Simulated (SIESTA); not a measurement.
Runs of SIESTA 5.4.2 on Pt. Symmetry: Fm-3m, No. 225, cubic system. Conventional cell: a = 3.922 Å, b = 3.922 Å, c = 3.922 Å, α = 90.00°, β = 90.00°, γ = 90.00°. Pt (site symmetry m-3m) is surrounded by 12 Pt at 2.77 Å. 

```csv
potentials or basis,gap on the mesh (eV),pressure (GPa)
"PseudoDojo 0.4 standard (PBE files), TZP (energy shift 0.003 Ry; two zetas on semicore shells)",none,14.1
"PseudoDojo 0.4 standard (PBE files), DZDP (energy shift 0.003 Ry; two zetas on semicore shells)",none,(a)
"PseudoDojo 0.4 standard (PBE files), SZP (energy shift 0.003 Ry)",none,17.9
"PseudoDojo 0.4 standard (PBE files), DZ (energy shift 0.003 Ry; two zetas on semicore shells)",none,8.8
"PseudoDojo 0.4 standard (PBE files), SZ (energy shift 0.003 Ry)",none,34.9
"PseudoDojo 0.4 standard (PBE files), DZP (energy shift 0.003 Ry; two zetas on semicore shells)",none,(b)
"PseudoDojo 0.4 standard (PBE files), TZDP (energy shift 0.003 Ry; two zetas on semicore shells)",none,14.4
```

Alike in all rows: task band structure; level PBE; no spin polarisation; cell as given; k mesh 12 × 12 × 12; smearing fermi-dirac 0.05 eV; grid cutoff 800 Ry; energy shift 0.003 Ry.

Problem. Fill in the values left out.

Solution. (a) 13.8; (b) 12.8.

Caveats: short orbitals over semicore shells can move pressures by several GPa; spin-orbit coupling is left out, which moves the levels of the heavy elements; the basis of atomic orbitals isn't converged, which shifts pressures, moduli and gaps; the basis has no polarisation orbitals (some runs); the pressure on the cell as given is tens of GPa (some runs).

A k mesh can miss the band edges, and the runs leave out spin-orbit coupling on Pt.

A gap of «none» marks a metal or a gap under the smearing width.

Time and hardware: 6 timed runs behind this (PBE band structure) took 7.8 to 62 s of wall time each (median 39 s), on one thread of Intel Xeon Platinum 8488C (Sapphire Rapids). Launch command of the longest: `siesta < Pt.fdf > Pt.out 2>&1`. The hosts were shared with other jobs.
